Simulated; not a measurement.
Cd2SeS:

```
CELL_PARAMETERS angstrom
4.29765 0.00000 0.00000
-2.14883 3.72188 0.00000
0.00000 0.00000 7.00787
ATOMIC_POSITIONS crystal
Cd 0.33333 0.66667 0.00964
Cd 0.00000 0.00000 0.49023
Se 0.33333 0.66667 0.62575
S 0.00000 0.00000 0.12238
```

The cell comes from a database or a generator and needn't be the stable form of this composition.

Base run:

| Item | Value |
| --- | --- |
| Program | unnamed code |
| Functional | r2SCAN |
| Potentials or basis | built-in PAW |
| Cutoff | 500 eV (not typed: the program's choice for these potentials) |
| k mesh | 7 × 7 × 4 |
| Occupations | fermi-dirac, width 0.05 eV |
| Spin | no spin polarisation |

Its results: band gap on the k mesh 1.15 eV, direct; pressure -1.7 GPa; largest force 0.025 eV/Å.

Q: The run is repeated on the same cell with these changes: spin from no spin polarisation to spin-orbit coupling, no magnetisation; potential files from those of the base run to others of the same set. What comes out?

A: Band gap on the k mesh 1.05 eV, direct; pressure -1.8 GPa; largest force 0.025 eV/Å.

Spin-orbit coupling splits the band edges, which narrows the gap.

Caveats: the PAW data sets come from PBE, with cores solved anew for the run's functional, which leaves a small shift of forces and pressure.

Wall time of the runs with 4 atoms in the input: r2SCAN band structure, 50 s on 2 threads of Arm Neoverse V1; r2SCAN band structure with spin-orbit coupling, 2.7 min on 2 threads of Arm Neoverse V2. The times give a sense of scale, and aren't a controlled comparison. The hosts were shared, so the times are rough. The program was a development build.
